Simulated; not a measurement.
Structures of CsBrF6: which is lowest?

Plane-wave DFT with scalar-relativistic PAW potentials, cutoff 420 eV, Γ-centred meshes chosen by cell and gap, Gaussian smearing with energies taken to zero width. Every cell was relaxed (cell and atoms) in a run of its own, within the symmetry of its start. Functional: PBE.

Relaxed structures (starts from databases or built by putting these elements on another compound's sites):
A. Fm-3m, 8 atoms in the computed cell, a = 9.847 Å; sites (symmetry × multiplicity) Cs m-3m × 4, Br m-3m × 4, F 4m.m × 24; start: built
B. R-3, 8 atoms in the computed cell, a = 8.253 Å, c = 8.287 Å; sites (symmetry × multiplicity) Cs -3. × 3, Br -3. × 3, F 1 × 18; start: database
C. C2/m, 8 atoms in the computed cell, a = 10.313 Å, b = 5.989 Å, c = 6.430 Å, β = 122.3°; sites (symmetry × multiplicity) Cs 2/m × 2, Br 2/m × 2, F 1 × 8 + m × 4; start: built

Q: Rank them by energy. Could pressure change the order?

A:
```tsv
structure	group	E − E(lowest) (meV/atom)	V (Å³/atom)	gap on mesh (eV)
B	R-3	0.0	20.37	4.03
C	C2/m	5.9	20.97	3.89
A	Fm-3m	13.4	29.84	4.04
```

B is lowest, 6 meV/atom under C. The lowest is also the densest of these, so pressure wouldn't bring one of the others in at first order. Other structures may lie lower than all of these, and vibrations aren't counted.

Spin-orbit coupling is left out, which matters for the bands of heavy elements.

Run times: 3 timed runs behind this (PBE cell relaxation; inputs of 8 atoms) needed 22 s to 2.1 min of wall time each, on 1 to 4 threads of Arm Neoverse V1 or Arm Neoverse V2. Launch command of the longest: `dft run input.yaml --threads 1 --pin off --max-ram 2560MiB --backend cpu --events-out ev --progress --plain --runs-dir out`. The hosts were shared with other jobs. The program was a development build.
